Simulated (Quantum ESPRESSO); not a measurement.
**TaSeS under changes of volume**

One of the cells (21.778 Å³/atom); the others are scaled copies at fixed shape and fractional positions:

```
Ta Se S
1.0
     3.43333    0.00000    0.00000
    -1.71666    2.97335    0.00000
     0.00000    0.00000    6.39995
Ta Se S
1 1 1
Direct
  0.00000 0.00000 0.01060
  0.66667 0.33333 0.74391
  0.33333 0.66667 0.24549
```

The cell comes from a database or a generator and needn't be the stable form of this composition.

- Program: Quantum ESPRESSO 7.5
- Functional: r2SCAN
- Potentials or basis: SG15 PBE 1.2
- Cutoff: 1020 eV
- Density cutoff: 4082 eV
- k mesh: 6 × 6 × 3
- Occupations: fermi-dirac, width 0.05 eV
- Spin: no spin polarisation

```tsv
volume (Å³/atom)	energy over the lowest point (meV/atom)	pressure (GPa)	largest force (eV/Å)
20.471	4.92	3.2	0.264
20.907	0.00	0.5	0.157
21.342	2.08	-2.0	0.461
21.778	10.46	-4.2	0.744
22.213	24.49	-6.1	1.007
22.649	43.59	-7.9	1.252
23.085	?	?	?
```

Problem. What does the run at 23.085 Å³/atom give?

Solution. Energy over the lowest point 67.24 meV/atom; pressure -9.5 GPa; largest force 1.480 eV/Å.

Worked out: A Birch-Murnaghan fit of order 3 (a polynomial in V^(-2/3)) to the other rows has its minimum at 20.99 Å³/atom with B0 = V·E''(V) = 122 GPa and B' = 4.2 at fixed shape and positions, which overstates the stiffness. It gives 67.27 meV/atom at 23.085 Å³/atom, against the run's 67.24, and -dE/dV = -9.5 GPa, against -9.5.

Energies are extrapolated to zero smearing.

Caveats: the potentials were made for another functional, which shifts forces and pressure.

Timing: 7 timed runs behind this (r2SCAN single point; inputs of 3 atoms) took 4.4 to 5.4 min of wall time each (median 5 min), on 2 MPI ranks of Arm Neoverse V2. Launch command: `OMP_NUM_THREADS=1 mpirun -n 2 pw.x -nk 2 -in pw.in > pw.out`. The hosts were shared, so the times are rough.
